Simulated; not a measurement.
Crystal: TiPd.

```xyz
2
Lattice="3.1800 0.0000 0.0000 0.0000 3.1800 0.0000 0.0000 0.0000 3.1800" Properties=species:S:1:pos:R:3 pbc="T T T"
Pd    0.0000    0.0000    0.0000
Ti    1.5900    1.5900    1.5900
```

Base run:

- Program: an electronic-structure code
- Functional: PBEsol
- Potentials or basis: built-in PAW
- Cutoff: 420 eV (not typed: the program's choice for these potentials)
- k mesh: 8 × 8 × 8
- Occupations: fermi-dirac, width 0.05 eV
- Spin: no spin polarisation

Its results: band gap on the k mesh none (metal or under the smearing width); pressure -6.8 GPa.

**Question.** The run is repeated on the same cell with these changes: functional from PBEsol to revPBE. What comes out?

**Answer.** Band gap on the k mesh none (metal or under the smearing width); pressure 2.2 GPa.

revPBE binds less tightly than PBEsol, so the same cell stands under more pressure.

Caveats: the PAW data sets come from PBE, with cores solved anew for the run's functional, which leaves a small shift of forces and pressure.

Wall time of the runs with 2 atoms in the input: PBEsol band structure, 0.61 s; revPBE band structure, 0.61 s. They ran on 2 threads of AMD EPYC 9R45 (Zen 5). This isn't a like-for-like benchmark. The hosts were shared, so the times are rough. The program was a development build.
